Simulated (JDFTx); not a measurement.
**SnS2 (Berndtite-2T) in JDFTx: convergence with cutoff**

The system is SnS2 (Berndtite-2T).

```
CELL_PARAMETERS angstrom
3.63900 0.00000 0.00000
-1.81950 3.15147 0.00000
0.00000 0.00000 5.86800
ATOMIC_POSITIONS crystal
Sn 0.01307 0.97859 0.99833
S 0.65153 0.33517 0.74658
S 0.31537 0.65608 0.26254
```

The cell isn't the ideal one: atoms moved at random, drawn with an rms of 0.1 Å.

| Quantity | Value |
| --- | --- |
| Program | JDFTx 1.7.0 (patched build) |
| Task | convergence study |
| Functional | PBE |
| Potentials or basis | PseudoDojo-SR-PBE-0.5-standard |
| Cutoff | 381 eV |
| Density cutoff | 3048 eV |
| k mesh | 5 × 5 × 3 |
| Occupations | fermi-dirac, width 0.05 eV |
| Spin | no spin polarisation |

These are the settings of the first run; the series varies cutoff, with any setting tied to it.

Hardware: 1 thread of AMD EPYC 7R13 Processor (Zen 3), on a shared host.

Task: The values tried are 380.959 eV, 489.805 eV, 598.65 eV, 680.285 eV, 789.13 eV, 870.764 eV, 979.61 eV, 1115.67 eV, 1333.36 eV, loosest first. From which on does the gap on the mesh stay within 0.01 eV of the tightest run that finished?

Result: From 680.285 eV on.

```tsv
cutoff	energy less the tightest run, at zero smearing (meV/atom)	pressure (GPa)	largest force (eV/Å)	gap on the mesh (eV)	SCF cycles	CPU time (s)	peak memory (GiB)
380.959 eV	20960.48	-373.10	1.082	1.011	16	39	0.09
489.805 eV	6289.21	-176.80	1.016	1.222	16	62	0.11
598.65 eV	1430.22	-58.65	1.067	1.283	17	76	0.14
680.285 eV	369.26	-18.28	1.076	1.297	18	78	0.16
789.13 eV	39.29	-0.24	1.077	1.303	18	130	0.19
870.764 eV	4.37	2.68	1.076	1.304	18	150	0.22
979.61 eV	0.20	3.22	1.076	1.304	18	180	0.25
1115.67 eV	0.09	3.23	1.076	1.304	18	230	0.3
1333.36 eV	0.00	3.23	1.076	1.304	18	310	0.39
```

Against the tightest run, the energy stays within 1 meV/atom from 979.61 eV on; the pressure stays within 0.1 GPa from 979.61 eV on; the largest force stays within 0.005 eV/Å from 680.285 eV on. The tightest run that finished is the yardstick and may itself not be fully converged.

Caveat, for the tightest run too: the k mesh is coarse; the empty levels aren't tightly converged; spin-orbit coupling is left out, which moves the levels of the heavy elements; an odd mesh through Γ misses points on the zone boundary, where band edges often lie.
